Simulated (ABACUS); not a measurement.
SnSeS: equation of state with PBEsol

SnSeS:

```
Sn Se S
1.0
     3.76020    0.00000    0.00000
    -1.88010    3.25643    0.00000
     0.00000    0.00000    6.36403
Sn Se S
1 1 1
Direct
  0.33333 0.66667 0.00765
  0.00000 0.00000 0.75771
  0.66667 0.33333 0.23464
```

The cell comes from a database or a generator and needn't be the stable form of this composition.

```
Program                                       : ABACUS 3.10.1
Task                                          : equation of state
Functional                                    : PBEsol
Potentials or basis                           : GBRV ultrasoft 1.5 PBE
Cutoff                                        : 544 eV
Density cutoff                                : 4354 eV
Basis                                         : plane waves
k mesh                                        : 6 × 6 × 3
Occupations                                   : fermi-dirac, width 0.05 eV
Spin                                          : no spin polarisation
Radial cutoff of the potentials (pseudo_rcut) : 10 bohr
SCF threshold on the density                  : 1e-08
Max SCF steps                                 : 100
Eigensolver                                   : dav
Mixing                                        : broyden
Mixing share                                  : 0.7
Symmetry key                                  : 1
Bands                                         : 17
```

The equilibrium volume is 25.75 Å³/atom, the bulk modulus at fixed shape and positions is 68 GPa and the pressure derivative of the bulk modulus is 4.8 (rough: it moves with the points fitted).

Energy against volume, from the lowest point:
```csv
volume (Å³/atom),energy (meV/atom)
24.417,15.55
25.456,0.00
26.495,3.64
27.534,22.48
```

All runs of the series together: 4.4 min on 4 threads of Intel(R) Xeon(R) Platinum 8259CL CPU @ 2.50GHz (Skylake/Cascade Lake), with other jobs on the host.

Caveat: the cell was scaled at fixed shape and fractional positions, which overstates the stiffness of a crystal with free parameters, most of all of layers and chains; the potentials were made for another functional, which shifts forces and pressure; this functional lacks dispersion, which binds the layers, so the pressure and a relaxed spacing across them are unreliable.
